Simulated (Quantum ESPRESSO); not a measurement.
Runs of Quantum ESPRESSO 7.5 on IrPt. The structure is trigonal, space group R-3m (No. 166). The conventional cell has a = 2.785 Å, b = 2.785 Å, c = 13.499 Å, α = 90.00°, β = 90.00°, γ = 120.00°. Pt (site symmetry -3m) is surrounded by 6 Ir at 2.77 Å and 6 Pt at 2.78 Å. Around Ir (site symmetry -3m) lie 6 Pt at 2.77 Å and 6 Ir at 2.78 Å. The cell comes from a database or a generator and needn't be the stable form of this composition.

```tsv
task	level	potentials or basis	cell	form of the LDA correlation	gap on the mesh (eV)	pressure (GPa)	V0 of scaled cells (Å³/atom)	B0 (GPa)
band structure	PBEsol	GBRV 1.5 PBEsol	as given	-	none	-12.4	-	-
single point	PBEsol	GBRV 1.5 PBEsol	as given	-	none	-12.4	-	-
equation of state	PBEsol	GBRV 1.5 PBEsol	as given	-	-	-	14.52	(a)
single point	PBEsol	GBRV 1.5 PBEsol	atoms moved at random, drawn with an rms of 0.05 Å	-	none	-12.2	-	-
equation of state	LDA	GBRV 1.5 LDA	as given	PZ81	-	-	14.30	355
```

Alike in all rows: no spin polarisation; k mesh 11 × 11 × 11; cutoff (eV) 612; smearing fermi-dirac 0.05 eV.

Q: Fill in the values left out.

A: (a) 336.

Caveats: the cell was scaled at fixed shape and fractional positions, which overstates the stiffness of a crystal with free parameters, most of all of layers and chains (some runs); spin-orbit coupling is left out, which moves the levels of the heavy elements (some runs).

A k mesh can miss the band edges, and the runs leave out spin-orbit coupling on Ir, Pt.

A gap of «none» marks a metal or a gap under the smearing width.

Wall times with 2 atoms in the input: PBEsol band structure, 1.7 min; PBEsol single point (2 runs), 79 s to 5.3 min each; LDA equation of state, 8 min; PBEsol equation of state, 8.4 min. They ran on 2 MPI ranks of Arm Neoverse V1. Launch command of the longest: `OMP_NUM_THREADS=1 mpirun -n 2 pw.x -nk 2 -in pw.in > pw.out`. This isn't a like-for-like benchmark. The hosts were shared with other jobs, which can slow a run.
